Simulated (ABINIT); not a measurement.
The system is Li3ClO.

```xyz
5
Lattice="3.9083 0.0000 0.0000 0.0000 3.9083 0.0000 0.0000 0.0000 3.9083" Properties=species:S:1:pos:R:3 pbc="T T T"
Cl    0.0000    0.0000    0.0000
O     1.9542    1.9542    1.9542
Li    1.9542    1.9542    0.0000
Li    1.9542    0.0000    1.9542
Li    0.0000    1.9542    1.9542
```

The cell comes from a database or a generator and needn't be the stable form of this composition.

- Program: ABINIT 10.8.3 (patched build)
- Task: relaxation of cell and atoms
- Functional: LDA
- Potentials or basis: PseudoDojo NC SR LDA v0.4.1 standard
- Cutoff: 1143 eV
- k mesh: 5 × 5 × 5
- Occupations: fermi-dirac, width 0.05 eV
- Spin: no spin polarisation

At the start: pressure -5.5 GPa; volume 11.94 Å³/atom.

Task: Where does the relaxation end?

Result: Over 5 steps the energy falls by 23.2 meV/atom and the volume is 10.71 Å³/atom (-10.3 %); space group Pm-3m (No. 221, to 0.05 Å).

Step by step:
| step | energy change (eV) | largest force (eV/Å) | pressure (GPa) | volume (Å³) |
| --- | --- | --- | --- | --- |
| 1 | 0.0000 | 0.0000 | -5.51 | 59.70 |
| 2 | -0.0323 | 0.0000 | -4.82 | 58.70 |
| 3 | -0.1141 | 0.0000 | 0.89 | 52.81 |
| 4 | -0.1161 | 0.0000 | -0.10 | 53.63 |
| 5 | -0.1161 | 0.0000 | 0.00 | 53.54 |

Final structure:
```
Cl O Li
1.0
     3.76908    0.00000    0.00000
     0.00000    3.76908    0.00000
     0.00000    0.00000    3.76908
Cl O Li
1 1 3
Direct
  0.00000 0.00000 0.00000
  0.50000 0.50000 0.50000
  0.50000 0.50000 0.00000
  0.50000 0.00000 0.50000
  0.00000 0.50000 0.50000
```

Cost: a run of the LDA cell relaxation behind this (5 atoms in its input) needed 4.2 min of wall time on one thread of Intel Xeon at 2.7 GHz. Command: `abinit run.abi > log 2>&1`. The host was shared with other jobs, which can slow a run.
